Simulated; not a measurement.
The system is CsPbBr3.

```
CELL_PARAMETERS angstrom
5.87000 0.00000 0.00000
0.00000 5.87000 0.00000
0.00000 0.00000 5.87000
ATOMIC_POSITIONS crystal
Pb 0.50000 0.50000 0.50000
Cs 0.00000 0.00000 0.00000
Br 0.50000 0.50000 0.00000
Br 0.50000 0.00000 0.50000
Br 0.00000 0.50000 0.50000
```

Measurements of this composition are mostly on another form, of space group No. 62.

Base run:

| Item | Value |
| --- | --- |
| Program | unnamed code |
| Functional | r2SCAN |
| Potentials or basis | all-electron LAPW, scalar-relativistic |
| Cutoff | 188 eV (chosen from the basis error) |
| Basis error allowed | 0.002 eV/atom |
| k mesh | 5 × 5 × 5 |
| Occupations | fermi-dirac, width 0.05 eV |
| Spin | no spin polarisation |

Its results: pressure 0.7 GPa.

Q: The run is repeated on the same cell with these changes: functional from r2SCAN to LDA. What comes out?

A: Pressure -1.2 GPa.

Wall times with 5 atoms in the input: LDA band structure, 15 s; r2SCAN band structure, 17 s. They ran on 4 threads of Arm Neoverse V2. The times give a sense of scale, and aren't a controlled comparison. The hosts were shared, and the program was a development build.
